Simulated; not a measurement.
Pt in its lowest state found on the top face of a (010) slab of ZrSi2 (Cmcm (No. 63)), 10 planes, outer planes Zr (top) and Si (bottom); 1 a cell of 13.44 Å², its atoms last:

```xyz
13
Lattice="3.6568 0.0000 0.0000 0.0000 3.6743 0.0000 0.0000 0.0000 31.4531" Properties=species:S:1:pos:R:3 pbc="T T T"
Si    0.9142    1.8371    8.5000
Si    2.7426    0.0000    8.5068
Zr    2.7426    1.8371   10.6195
Si    0.9142    0.0000   11.3589
Si    2.7426    0.0000   12.9308
Zr    0.9142    1.8371   13.6702
Si    0.9154   -0.0008   15.7820
Si    2.7429    1.8352   15.7874
Zr    2.7442   -0.0022   17.9090
Si    0.9159    1.8353   18.6768
Si    2.7449    1.8344   20.1258
Zr    0.9164   -0.0017   21.0613
Pt    2.7441    1.8369   22.3947
```

Computed with DFT PBEsol, scalar-relativistic, plane waves, PAW. Cutoff 420 eV; k points 8×8×1 on the computed 13-atom cell (Γ-centred); Gaussian smearing, width 0.10 eV; no spin polarisation. The cell repeats along c with a dipole correction in the vacuum.

The clean top face has a work function of 3.39 eV. Adsorption changes the slab's dipole along +c by Δp = -0.1320 e·Å a cell (-0.63 D an adsorbate).

Task: What change of work function does the Helmholtz equation give?

Result: A sheet of dipoles makes a step in an electron's potential energy of −e·Δp/(ε0·A), and e/ε0 = 180.95 eV·Å for Δp in e·Å: −180.95 × (-0.1320)/13.44 = +1.78 eV. This is the change of φ(top) − φ(bottom). If the bottom face is unmoved, φ(top) becomes 5.17 eV.

Task: How does that compare with the calculation?

Result: φ(top) changes by +1.76 eV and φ(bottom) by -0.02 eV, so their difference changes by +1.78 eV. The bottom face hardly moves.

Task: What does the sign say about the electrons?

Result: The change of dipole points into the surface (negative end outward), so the work function rises. Electrons gather on the vacuum side. Δp also holds the adsorbate's own dipole and the moves of the surface atoms, so it isn't a charge transfer alone.

Spin-orbit coupling is left out, which matters for the bands of heavy elements.

Wall-clock times, where recorded: PBEsol relaxation (4 runs, 12 to 13 atoms), 2.7 to 11 min each on one thread of Intel Xeon 6975P-C (Granite Rapids); PBEsol single point, 7.2 min on one thread (processor not recorded); PBEsol cell relaxation (6 atoms), 9 min on one thread of Intel Xeon at 2.5 GHz (Skylake/Cascade Lake). Launch command of the longest: `dft run input.yaml --threads 1 --pin off --max-ram 2560MiB --backend cpu --events-out ev --progress --plain --runs-dir out`. This isn't a like-for-like benchmark. Some hosts were shared, and the program was a development build.
